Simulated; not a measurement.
ScSiAu: do energies and stresses tell the same story?

Method: DFT r2SCAN, scalar-relativistic, plane waves, PAW.

Settings: cutoff 500 eV, Γ-centred mesh 12×12×6 on the computed 6-atom cell, Gaussian smearing of 0.10 eV; no spin polarisation.

Relaxed cell: P-6m2, a = 4.222 Å, b = 4.222 Å, c = 6.870 Å, α = 90.00°, β = 90.00°, γ = 120.00°, 6 atoms in the primitive cell. Whether it is the stable form of this composition wasn't checked.

Energies at zero smearing and pressures from the stress tensor, at volumes with shape and atoms relaxed:
```
V (Å³/atom) E − E(first) (meV/atom) P (GPa)
     16.612                     0.00     8.56
     17.143                   -20.50     3.93
     17.673                   -26.84     0.00
     18.203                   -21.18    -3.32
     18.733                    -5.37    -6.13
```

Q: Check P = −dE/dV between neighbouring volumes, and get the bulk modulus from the pressures alone.

A: With 1 eV/Å³ = 160.2 GPa:
```tsv
middle V (Å³/atom)	−ΔE/ΔV (GPa)	mean P (GPa)
16.878	6.193	6.244
17.408	1.916	1.964
17.938	-1.710	-1.662
18.468	-4.778	-4.727
```

The two differ by 0.05 GPa at most. The mean of two end pressures misses the average over a step by about ΔV² P″/12, up to 0.06 GPa here; with that taken off 0.01 GPa remains. Around V = 17.673 Å³/atom, the two neighbours give B = −V ΔP/ΔV = 17.673 × 7.25 / 1.060 = 120.9 GPa, against B0 = 120.5 GPa from the Birch–Murnaghan fit of the energies.

Spin–orbit coupling is left out, which can shift energies with elements as heavy as these.

Cost: 6 runs of about 19 core-minutes in all, on Intel Xeon Platinum 8488C (Sapphire Rapids) (shared hosts).